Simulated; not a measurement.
Structure: NbSb2 (started from an entry of an open crystallographic database), at its r2SCAN minimum. It is monoclinic, C2/m (No. 12); conventional cell a = 10.282 Å, b = 3.679 Å, c = 8.402 Å, β = 120.1°, 22.91 Å³ an atom. Nb is surrounded by 8 Sb at 2.85–3.00 Å; Sb is surrounded by 3 Sb at 2.81–3.05 Å and 3 Nb at 2.85–2.91 Å; Sb is surrounded by 5 Nb at 2.93–3.00 Å and 3 Sb at 3.29–3.32 Å.

The questions ask for values computed with a PAW code on this geometry. (Simulation; no magnetic order is allowed.)

Given (8×8×4 mesh): PBE gives no gap: the lowest nominally empty band dips 0.17 eV below the top of the last filled one (its bottom at M₂–D (0.40 of the way from M₂), the top at Y₂), so the cell is a metal or semimetal at this level.

(1) Estimate the gap with LDA on 8×8×4.

(2) How does the gap change from PBE to PBE+SOC (8×8×4)?

(3) Estimate the gap with r2SCAN on 8×8×4.

Results:

(1) With LDA the bands overlap by 0.18 eV (counted from 1, band 43 peaks at Y₂ and band 44 bottoms out at M₂–D (0.40 of the way from M₂)): no gap.

(2) PBE+SOC gives no gap: the lowest nominally empty band dips 0.18 eV below the top of the last filled one (its bottom at M₂–D (0.40 of the way from M₂), the top at Y₂), so the cell is a metal or semimetal at this level.

(3) With r2SCAN the bands overlap by 0.15 eV (counted from 1, band 43 peaks at Y₂ and band 44 bottoms out at M₂–D (0.40 of the way from M₂)): no gap.

Only the levels marked +SOC include spin-orbit coupling.

Where an edge lies off the special points, it is a point of the mesh or the k point where a search put PBE's edge or least direct gap, reused for the other functionals, whose own edges may lie a little apart.

Set aside, since their points miss a band edge that the other levels read or their mesh is too coarse: PBE0.

Time and hardware: 6 timed runs behind this (inputs of 6 atoms) took 11 s to 1.7 min of wall time each (median 21 s), on 2 threads of AMD EPYC 7R13 (Zen 3), plus one NVIDIA H100 GPU for one of the runs. Of these: LDA single point, 11 s on 2 threads; PBE band structure, 16 s on 2 threads; r2SCAN single point, 26 s on 2 threads; PBE relaxation, 66 s on 2 threads; r2SCAN relaxation, 1.7 min on 2 threads. Each time covers all that its run computed. The hosts were shared, so the times are rough. The program was a development build.
